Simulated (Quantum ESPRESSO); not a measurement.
# TiSi (Amm2) in Quantum ESPRESSO: equation of state

How stiff is TiSi in PBEsol, and what volume does it want? The cell is scaled to several volumes.

Everything below comes from runs of Quantum ESPRESSO 7.5. Logs are shortened: lines on timing, memory, paths and dates and some standing lists are left out, and cuts for length are marked.

### 1 Starting point

It takes space group Amm2 (No. 38, orthorhombic). Conventional cell: a = 3.799 Å, b = 3.613 Å, c = 4.279 Å, α = 90.00°, β = 90.00°, γ = 90.00°. Ti (site symmetry mm2) has 8 Si at 2.62 to 2.90 Å and 4 Ti at 2.80 Å as nearest neighbours. Si (site symmetry mm2) has 8 Ti at 2.62 to 2.90 Å and 4 Si at 2.80 Å as nearest neighbours.

The cell comes from a database or a generator and needn't be the stable form of this composition.

### 2 Single point, PBEsol, 13.80 Å³/atom

The input, pw.in:

```
&CONTROL
  calculation = 'scf'
  prefix = 'pwscf'
  outdir = './tmp'
  pseudo_dir = './pseudo'
  tprnfor = .true.
  tstress = .true.
  disk_io = 'nowf'
/
&SYSTEM
  ibrav = 0
  nat = 2
  ntyp = 2
  ecutwfc = 45
  ecutrho = 360
  nbnd = 14
  occupations = 'smearing'
  smearing = 'fd'
  degauss = 0.00367493
/
&ELECTRONS
  conv_thr = 4d-10
  electron_maxstep = 120
  mixing_beta = 0.5
/
ATOMIC_SPECIES
Ti    47.8670 ti_pbesol_v1.4.uspp.F.UPF
Si    28.0850 si_pbesol_v1.uspp.F.UPF
CELL_PARAMETERS angstrom
   3.7213976681    0.0000000000    0.0000000000
   0.0000000000    1.7698152839    2.0958058675
   0.0000000000   -1.7698152839    2.0958058675
ATOMIC_POSITIONS crystal
Ti     0.0000000000    0.0448360000    0.0448360000
Si     0.5000000000    0.5566640000    0.5566640000
K_POINTS automatic
7 10 10 0 0 0
```

Potentials or basis: GBRV 1.5 PBEsol.

Started as:

```
$ OMP_NUM_THREADS=1 mpirun -n 2 pw.x -nk 2 -in pw.in > pw.out
```

pw.out:

```text
This program is part of the open-source Quantum ESPRESSO suite
     for quantum simulation of materials; please cite
         "P. Giannozzi et al., J. Phys.:Condens. Matter 21 395502 (2009);
         "P. Giannozzi et al., J. Phys.:Condens. Matter 29 465901 (2017);
         "P. Giannozzi et al., J. Chem. Phys. 152 154105 (2020);
     in publications or presentations arising from this work. More details at

     Message from routine setup:
     using ibrav=0 with symmetry is DISCOURAGED, use correct ibrav instead

     K-points division:     npool     =       2
     Subspace diagonalization in iterative solution of the eigenvalue problem:
     a serial algorithm will be used

     G-vector sticks info
     --------------------
     sticks:   dense  smooth     PW     G-vecs:    dense   smooth      PW
     Sum        1049     517    173                21489     7597    1409

     Using Slab Decomposition

     bravais-lattice index     =            0
     lattice parameter (alat)  =       7.0324  a.u.
     unit-cell volume          =     186.2995 (a.u.)^3
     number of atoms/cell      =            2
     number of atomic types    =            2
     number of electrons       =        16.00
     number of Kohn-Sham states=           14
     kinetic-energy cutoff     =      45.0000  Ry
     charge density cutoff     =     360.0000  Ry
     scf convergence threshold =      4.0E-10
     mixing beta               =       0.5000
     number of iterations used =            8  plain     mixing
     Exchange-correlation= SLA  PW   PSX  PSC
                           (   1   4  10   8   0   0   0)

     celldm(1)=   7.032422  celldm(2)=   0.000000  celldm(3)=   0.000000
     celldm(4)=   0.000000  celldm(5)=   0.000000  celldm(6)=   0.000000

     crystal axes: (cart. coord. in units of alat)
               a(1) = (   1.000000   0.000000   0.000000 )
               a(2) = (   0.000000   0.475578   0.563177 )
               a(3) = (   0.000000  -0.475578   0.563177 )

     reciprocal axes: (cart. coord. in units 2 pi/alat)
               b(1) = (  1.000000  0.000000 -0.000000 )
               b(2) = ( -0.000000  1.051352  0.887820 )
               b(3) = (  0.000000 -1.051352  0.887820 )

     PseudoPot. # 1 for Ti read from file:
     ti_pbesol_v1.4.uspp.F.UPF
     Pseudo is Ultrasoft + core correction, Zval = 12.0
     Generated by new atomic code, or converted to UPF format
     Using radial grid of  851 points,  6 beta functions with:
                l(1) =   0
                l(2) =   0
                l(3) =   1
                l(4) =   1
                l(5) =   2
                l(6) =   2
     Q(r) pseudized with  6 coefficients,  rinner =    1.000   1.000   1.000
                                                       1.000   1.000

     PseudoPot. # 2 for Si read from file:
     si_pbesol_v1.uspp.F.UPF
     Pseudo is Ultrasoft + core correction, Zval =  4.0
     Generated by new atomic code, or converted to UPF format
     Using radial grid of  899 points,  6 beta functions with:
                l(1) =   0
                l(2) =   0
                l(3) =   1
                l(4) =   1
                l(5) =   2
                l(6) =   2
     Q(r) pseudized with  8 coefficients,  rinner =    0.900   0.900   0.900
                                                       0.900   0.900

     atomic species   valence    mass     pseudopotential
     Ti               12.00    47.86700     Ti( 1.00)
     Si                4.00    28.08500     Si( 1.00)

      4 Sym. Ops. (no inversion) found

   Cartesian axes

     site n.     atom                  positions (alat units)
         1        Ti     tau(   1) = (   0.0000000  -0.0000000   0.0505012  )
         2        Si     tau(   2) = (   0.5000000  -0.0000000   0.6270008  )

     number of k points=   124  Fermi-Dirac smearing, width (Ry)=  0.0037

     Number of k-points >= 100: set verbosity='high' to print them.

     Dense  grid:    21489 G-vectors     FFT dimensions: (  45,  32,  32)

     Smooth grid:     7597 G-vectors     FFT dimensions: (  32,  24,  24)

     Check: negative core charge=   -0.000009

     Initial potential from superposition of free atoms

     starting charge      14.9993, renormalised to      16.0000

     negative rho (up, down):  1.346E-03 0.000E+00
     Starting wfcs are   14 randomized atomic wfcs

     Self-consistent Calculation

     iteration #  1     ecut=    45.00 Ry     beta= 0.50
     Davidson diagonalization with overlap
     ethr =  1.00E-02,  avg # of iterations =  3.9

     negative rho (up, down):  1.428E-03 0.000E+00

     total energy              =    -128.68844104 Ry
     estimated scf accuracy    <       0.32472180 Ry

     iteration #  2     ecut=    45.00 Ry     beta= 0.50
     Davidson diagonalization with overlap
     ethr =  2.03E-03,  avg # of iterations =  2.4

     negative rho (up, down):  9.719E-04 0.000E+00

     total energy              =    -128.73889408 Ry
     estimated scf accuracy    <       0.27100680 Ry

     iteration #  3     ecut=    45.00 Ry     beta= 0.50
     Davidson diagonalization with overlap
     ethr =  1.69E-03,  avg # of iterations =  1.5

     negative rho (up, down):  7.981E-04 0.000E+00

     total energy              =    -128.79401303 Ry
     estimated scf accuracy    <       0.01055042 Ry

     iteration #  4     ecut=    45.00 Ry     beta= 0.50
     Davidson diagonalization with overlap
     ethr =  6.59E-05,  avg # of iterations =  2.5

     negative rho (up, down):  6.795E-04 0.000E+00

     total energy              =    -128.79596384 Ry
     estimated scf accuracy    <       0.00018458 Ry

     iteration #  5     ecut=    45.00 Ry     beta= 0.50
     Davidson diagonalization with overlap
     ethr =  1.15E-06,  avg # of iterations =  4.3

     negative rho (up, down):  6.452E-04 0.000E+00

     total energy              =    -128.79600680 Ry
     estimated scf accuracy    <       0.00001082 Ry

     iteration #  6     ecut=    45.00 Ry     beta= 0.50
     Davidson diagonalization with overlap
     ethr =  6.76E-08,  avg # of iterations =  2.5

     negative rho (up, down):  6.401E-04 0.000E+00

     total energy              =    -128.79600881 Ry
     estimated scf accuracy    <       0.00000050 Ry

     iteration #  7     ecut=    45.00 Ry     beta= 0.50
     Davidson diagonalization with overlap
     ethr =  3.11E-09,  avg # of iterations =  2.6

     negative rho (up, down):  6.397E-04 0.000E+00

     total energy              =    -128.79600895 Ry
     estimated scf accuracy    <       0.00000007 Ry

     iteration #  8     ecut=    45.00 Ry     beta= 0.50
     Davidson diagonalization with overlap
     ethr =  4.57E-10,  avg # of iterations =  2.1

     negative rho (up, down):  6.397E-04 0.000E+00

     total energy              =    -128.79600897 Ry
     estimated scf accuracy    <       0.00000001 Ry

     iteration #  9     ecut=    45.00 Ry     beta= 0.50
     Davidson diagonalization with overlap
     ethr =  7.67E-11,  avg # of iterations =  1.9

     negative rho (up, down):  6.397E-04 0.000E+00

     total energy              =    -128.79600898 Ry
     estimated scf accuracy    <          1.1E-09 Ry

     iteration # 10     ecut=    45.00 Ry     beta= 0.50
     Davidson diagonalization with overlap
     ethr =  6.72E-12,  avg # of iterations =  2.3

     negative rho (up, down):  6.397E-04 0.000E+00

     End of self-consistent calculation

     Number of k-points >= 100: set verbosity='high' to print the bands.

     the Fermi energy is    14.0944 ev

!    total energy              =    -128.79600898 Ry
     estimated scf accuracy    <          1.2E-11 Ry
     smearing contrib. (-TS)   =      -0.00063214 Ry
     internal energy E=F+TS    =    -128.79537684 Ry

     The total energy is F=E-TS. E is the sum of the following terms:
     one-electron contribution =     -43.78393976 Ry
     hartree contribution      =      29.26659708 Ry
     xc contribution           =     -22.41417716 Ry
     ewald contribution        =     -91.86385699 Ry

     convergence has been achieved in  10 iterations

     negative rho (up, down):  6.397E-04 0.000E+00

     Forces acting on atoms (cartesian axes, Ry/au):

     atom    1 type  1   force =     0.00000000   -0.00000000    0.00234388
     atom    2 type  2   force =     0.00000000    0.00000000   -0.00234388

     Total force =     0.003315     Total SCF correction =     0.000001

     Computing stress (Cartesian axis) and pressure

     negative rho (up, down):  6.397E-04 0.000E+00
          total   stress  (Ry/bohr**3)                   (kbar)     P=       45.53
   0.00044668   0.00000000   0.00000000           65.71        0.00        0.00
   0.00000000   0.00035391   0.00000000            0.00       52.06        0.00
   0.00000000   0.00000000   0.00012793            0.00        0.00       18.82

=------------------------------------------------------------------------------=
   JOB DONE.
=------------------------------------------------------------------------------=
```

Wall time 12 s (2 MPI ranks of Arm Neoverse V2, shared host); peak memory 0.2 GiB.

What came out:

```yaml
Free_energy: -1752.3590 eV
Pressure: 4.6 GPa
Largest_force: 0.060 eV/Å
Band_gap_on_the_k_mesh: none (metal or under the smearing width)
```

### 3 Single point, PBEsol, 14.10 Å³/atom

Edit pw.in of step 2 so:

```diff
@@ -29,5 +29,5 @@
 CELL_PARAMETERS angstrom
-   3.7213976681    0.0000000000    0.0000000000
-   0.0000000000    1.7698152839    2.0958058675
-   0.0000000000   -1.7698152839    2.0958058675
+   3.7476055574    0.0000000000    0.0000000000
+   0.0000000000    1.7822791824    2.1105655500
+   0.0000000000   -1.7822791824    2.1105655500
 ATOMIC_POSITIONS crystal
```

Potentials or basis: GBRV 1.5 PBEsol.

Started as:

```
$ OMP_NUM_THREADS=1 mpirun -n 2 pw.x -nk 2 -in pw.in > pw.out
```

Wall time 12 s (2 MPI ranks of Arm Neoverse V2, shared host); peak memory 0.2 GiB.

The run converged. Its results:

| Item | Value |
| --- | --- |
| Free energy | -1752.3695 eV |
| Pressure | 1.2 GPa |
| Largest force | 0.054 eV/Å |
| Band gap on the k mesh | none (metal or under the smearing width) |

### 4 Single point, PBEsol, 14.39 Å³/atom

Edit pw.in of step 3 so:

```diff
@@ -29,5 +29,5 @@
 CELL_PARAMETERS angstrom
-   3.7476055574    0.0000000000    0.0000000000
-   0.0000000000    1.7822791824    2.1105655500
-   0.0000000000   -1.7822791824    2.1105655500
+   3.7734519297    0.0000000000    0.0000000000
+   0.0000000000    1.7945711514    2.1251216345
+   0.0000000000   -1.7945711514    2.1251216345
 ATOMIC_POSITIONS crystal
```

Started as:

```
$ OMP_NUM_THREADS=1 mpirun -n 2 pw.x -nk 2 -in pw.in > pw.out
```

Wall time 12 s (2 MPI ranks of Arm Neoverse V2, shared host); peak memory 0.2 GiB.

The run converged. Its results:

* Free energy: -1752.3685 eV
* Pressure: -1.8 GPa
* Largest force: 0.048 eV/Å
* Band gap on the k mesh: none (metal or under the smearing width)

### 5 Single point, PBEsol, 14.68 Å³/atom

Edit pw.in of step 4 so:

```diff
@@ -29,5 +29,5 @@
 CELL_PARAMETERS angstrom
-   3.7734519297    0.0000000000    0.0000000000
-   0.0000000000    1.7945711514    2.1251216345
-   0.0000000000   -1.7945711514    2.1251216345
+   3.7989490000    0.0000000000    0.0000000000
+   0.0000000000    1.8066970000    2.1394810000
+   0.0000000000   -1.8066970000    2.1394810000
 ATOMIC_POSITIONS crystal
```

Started as:

```
$ OMP_NUM_THREADS=1 mpirun -n 2 pw.x -nk 2 -in pw.in > pw.out
```

Wall time 12 s (2 MPI ranks of Arm Neoverse V2, shared host); peak memory 0.2 GiB.

The run converged. Its results:

```
Free energy            : -1752.3569 eV
Pressure               : -4.5 GPa
Largest force          : 0.042 eV/Å
Band gap on the k mesh : none (metal or under the smearing width)
```

### 6 Single point, PBEsol, 14.98 Å³/atom

Edit pw.in of step 5 so:

```diff
@@ -29,5 +29,5 @@
 CELL_PARAMETERS angstrom
-   3.7989490000    0.0000000000    0.0000000000
-   0.0000000000    1.8066970000    2.1394810000
-   0.0000000000   -1.8066970000    2.1394810000
+   3.8241083359    0.0000000000    0.0000000000
+   0.0000000000    1.8186622295    2.1536501613
+   0.0000000000   -1.8186622295    2.1536501613
 ATOMIC_POSITIONS crystal
```

Potentials or basis: GBRV 1.5 PBEsol.

Started as:

```
$ OMP_NUM_THREADS=1 mpirun -n 2 pw.x -nk 2 -in pw.in > pw.out
```

It took 11 s on 2 MPI ranks of Arm Neoverse V2, shared host; peak memory 0.2 GiB.

It converged, with:

```yaml
Free_energy: -1752.3358 eV
Pressure: -7.0 GPa
Largest_force: 0.036 eV/Å
Band_gap_on_the_k_mesh: none (metal or under the smearing width)
```

### 7 Single point, PBEsol, 15.27 Å³/atom

Edit pw.in of step 6 so:

```diff
@@ -29,5 +29,5 @@
 CELL_PARAMETERS angstrom
-   3.8241083359    0.0000000000    0.0000000000
-   0.0000000000    1.8186622295    2.1536501613
-   0.0000000000   -1.8186622295    2.1536501613
+   3.8489409040    0.0000000000    0.0000000000
+   0.0000000000    1.8304720554    2.1676352944
+   0.0000000000   -1.8304720554    2.1676352944
 ATOMIC_POSITIONS crystal
```

Started as:

```
$ OMP_NUM_THREADS=1 mpirun -n 2 pw.x -nk 2 -in pw.in > pw.out
```

Wall time 11 s (2 MPI ranks of Arm Neoverse V2, shared host); peak memory 0.2 GiB.

It converged, with:

```
Free energy            : -1752.3062 eV
Pressure               : -9.2 GPa
Largest force          : 0.029 eV/Å
Band gap on the k mesh : none (metal or under the smearing width)
```

### 8 Single point, PBEsol, 15.57 Å³/atom

Edit pw.in of step 7 so:

```diff
@@ -29,5 +29,5 @@
 CELL_PARAMETERS angstrom
-   3.8489409040    0.0000000000    0.0000000000
-   0.0000000000    1.8304720554    2.1676352944
-   0.0000000000   -1.8304720554    2.1676352944
+   3.8734571121    0.0000000000    0.0000000000
+   0.0000000000    1.8421314274    2.1814422609
+   0.0000000000   -1.8421314274    2.1814422609
 ATOMIC_POSITIONS crystal
```

Started as:

```
$ OMP_NUM_THREADS=1 mpirun -n 2 pw.x -nk 2 -in pw.in > pw.out
```

Run time: 12 s. Hardware: 2 MPI ranks of Arm Neoverse V2, shared host; peak memory 0.2 GiB.

The run converged. Its results:

```yaml
Free_energy: -1752.2689 eV
Pressure: -11.2 GPa
Largest_force: 0.024 eV/Å
Band_gap_on_the_k_mesh: none (metal or under the smearing width)
```

### 9 Equation of state, PBEsol

Potentials or basis: GBRV 1.5 PBEsol.

No new run: the results of the series are fitted here.

Results:

* Equilibrium volume: 14.21 Å³/atom
* Bulk modulus at fixed shape and positions: 147 GPa
* Pressure derivative of the bulk modulus: 4.0

Energy against volume, from the lowest point:
| volume (Å³/atom) | energy (meV/atom) |
| --- | --- |
| 13.803 | 5.27 |
| 14.097 | 0.00 |
| 14.391 | 0.53 |
| 14.684 | 6.32 |
| 14.978 | 16.85 |
| 15.272 | 31.65 |
| 15.566 | 50.29 |

Caveat: the cell was scaled at fixed shape and fractional positions, which overstates the stiffness of a crystal with free parameters, most of all of layers and chains.
